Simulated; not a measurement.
YB₆ (Pm-3m) under several functionals

**Experimental background.**

A printed reference work, data compilation, original work of 1961 reports, for a bulk crystal of YB6: lattice constant a 4.101 Å.

Plane-wave DFT with scalar-relativistic PAW potentials. The same structure was relaxed (cell and atoms, symmetry kept) in separate runs at each level. No spin polarisation.

```csv
level,cutoff (eV),k mesh,V (Å³/atom),a (Å),B0 (GPa)
LDA,420,10×10×10,9.425,4.041,–
PBE+D3(BJ),420,10×10×10,9.613,4.067,–
PBEsol,420,10×10×10,9.670,4.075,177
PBE,420,10×10×10,9.830,4.098,–
```

**Question.** Where does r2SCAN (500 eV, k mesh 10×10×10) fall?

**Answer.** V (Å³/atom) 9.768, a (Å) 4.089, B0 (GPa) 179. Its volume is between those of PBEsol and PBE. The usual order of volumes, LDA < PBEsol < PBE, holds here (9.425, 9.670, 9.830 Å³/atom). As a rule LDA overbinds; PBEsol, built on the gradient expansion of slowly varying densities, lies between LDA and PBE; PBE's stronger gradient term for exchange weakens bonds. Adding D3 to PBE changes the volume by -2.2 %; the term is attractive, so it pulls cells in. In metals the pairwise form ignores screening by the conduction electrons, so it can pull in too far. r2SCAN lies 0.6 % under PBE in volume. B0 goes from 177.1 to 178.9 GPa as the volume grows by 1.0 %; on one curve with B' = 3.6 the volume alone, B ∝ V^(−B'), would give 170.8 GPa, and the rest of the difference is the functional's own stiffness.

For PBE: Measured lattice constant a of YB6: 4.101 Å (a printed reference work, data compilation, original work of 1961). This calculation gives 4.098 Å (-0.1 %). The calculations are for 0 K without zero-point motion.

Wall time of the runs with 7 atoms in the input, where recorded: PBEsol relaxation (4 runs), 3.9 to 4.4 s each; PBEsol cell relaxation, 5.8 s; LDA cell relaxation, 9.8 s; PBE cell relaxation, 10 s; PBE+D3(BJ) cell relaxation, 16 s; r2SCAN relaxation (7 runs), 19 to 23 s each; r2SCAN cell relaxation, 20 s. They ran on 2 threads of Arm Neoverse V1 or Intel Xeon 6975P-C (Granite Rapids). The times give a sense of scale, and aren't a controlled comparison. The hosts were shared with other jobs. The program was a development build.
